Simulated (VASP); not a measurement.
Crystal: TiOs.

```
Os Ti
1.0
     3.08000    0.00000    0.00000
     0.00000    3.08000    0.00000
     0.00000    0.00000    3.08000
Os Ti
1 1
Direct
  0.00000 0.00000 0.00000
  0.50000 0.50000 0.50000
```

- Program: VASP 6.6.1
- Task: relaxation of the volume alone
- Functional: PBE
- Potentials or basis: VASP PAW PBE potentials, release 64 (Os, Ti_sv)
- Cutoff: 600 eV
- k mesh: 9 × 9 × 9
- Occupations: fermi-dirac, width 0.05 eV
- Spin: no spin polarisation

At the start: pressure 3.5 GPa; volume 14.61 Å³/atom.

**Question.** Where does the relaxation end?

**Answer.** Over 3 steps the energy falls by 2.2 meV/atom and the volume is 14.82 Å³/atom (+1.4 %); space group Pm-3m (No. 221, to 0.05 Å).

The path:
```csv
step,energy change (eV),largest force (eV/Å),pressure (GPa),volume (Å³)
1,0.0000,0.0000,3.53,29.22
2,0.0189,0.0000,-7.45,30.60
3,-0.0044,0.0000,-0.03,29.63
```

Final structure:
```xyz
2
Lattice="3.0944 0.0000 0.0000 0.0000 3.0944 0.0000 0.0000 0.0000 3.0944" Properties=species:S:1:pos:R:3 pbc="T T T"
Os    0.0000    0.0000    0.0000
Ti    1.5472    1.5472    1.5472
```

The PBE cell relaxation behind this (2 atoms in its input) needed 2.3 min on one MPI rank of AMD EPYC 7R13 (Zen 3). Launch command: `mpirun -np 1 vasp_std > vasp.out`. The host was shared with other jobs, which can slow a run.
